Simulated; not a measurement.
# ZrO2 with Sc replacing Zr, one structure, two calculations

Cell: a supercell of ZrO2 (fluorite type, Fm-3m) built from a computed structure from the Materials Project (it need not be an observed phase), with the ions relaxed around the defect (PBE).

Space group Fm-3m (No. 225); a = 10.1803 Å.

| site | Wyckoff | site symmetry | x | y | z |
| --- | --- | --- | --- | --- | --- |
| Sc | 4a | m-3m | 0.0000 | 0.0000 | 0.0000 |
| Zr2 | 24d | m.mm | 0.2500 | 0.2500 | 0.0000 |
| Zr8 | 4b | m-3m | 0.5000 | 0.5000 | 0.5000 |
| O9 | 32f | .3m | 0.1266 | 0.1266 | 0.1266 |
| O12 | 32f | .3m | 0.6241 | 0.3759 | 0.3759 |

One atom of each set is listed; the run and its k-mesh use a cell of 24 atoms with edges of 7.20, 7.20, 7.20 Å.

First run. All values are calculated (DFT, PBE, plane waves and PAW, scalar-relativistic, 420 eV cutoff, Γ-centred 3×3×3 k-points, Fermi–Dirac smearing 0.01 eV, cell charge -1), not measured.

```json
{"site": "Sc", "V_zz (10²¹ V/m²)": "0.00", "η": "–"}
{"site": "Zr2", "V_zz (10²¹ V/m²)": "1.58", "η": "0.67"}
{"site": "O9", "V_zz (10²¹ V/m²)": "-0.26", "η": "0.00"}
{"site": "O12", "V_zz (10²¹ V/m²)": "-0.32", "η": "0.00"}
```

Second run. The same atoms and settings, except that the functional is r2SCAN and the cutoff is 500 eV.

Task: What does the second run give?

Result: 

| site | V_zz | η | change of V_zz |
| --- | --- | --- | --- |
| Sc | 0.00 | – | 0.00 |
| Zr2 | 1.58 | 0.66 | 0.00 |
| O9 | -0.32 | 0.00 | -0.06 |
| O12 | -0.33 | 0.00 | -0.01 |

The largest change of V_zz is on O9, from -0.26 to -0.32. Other sites without a gradient aren't listed.

The defect repeats with the cell of 24 atoms, so it feels its images: sites between two images don't show the values beside a lone defect, and zeros or small values of η there can come from the images' arrangement. The relaxation keeps the site symmetry m-3m of the start, so the impurity can't leave its site; a start off the site could end lower. This high-symmetry form of ZrO2 is unstable when cold, to shifts of the oxygen columns, towards the tetragonal form. The symmetry of the cell holds that distortion back, wholly or in part, and it would change the field gradients, the more the larger the distortion. A uniform background compensates the cell's charge. Without spin–orbit coupling (the program notes it for Zr) the gradients can shift by some per cent, and by up to a factor of two, as the program warns.

Of two timed runs behind this (inputs of 24 atoms), the shorter needed 26 s of wall time and the longer 30 s, on one thread of Arm Neoverse V2. Launch command: `dft run input.yaml --threads 1 --pin off --max-ram 2560MiB --backend cpu --events-out ev --progress --plain --runs-dir out`. The hosts were shared, and the program was a development build.
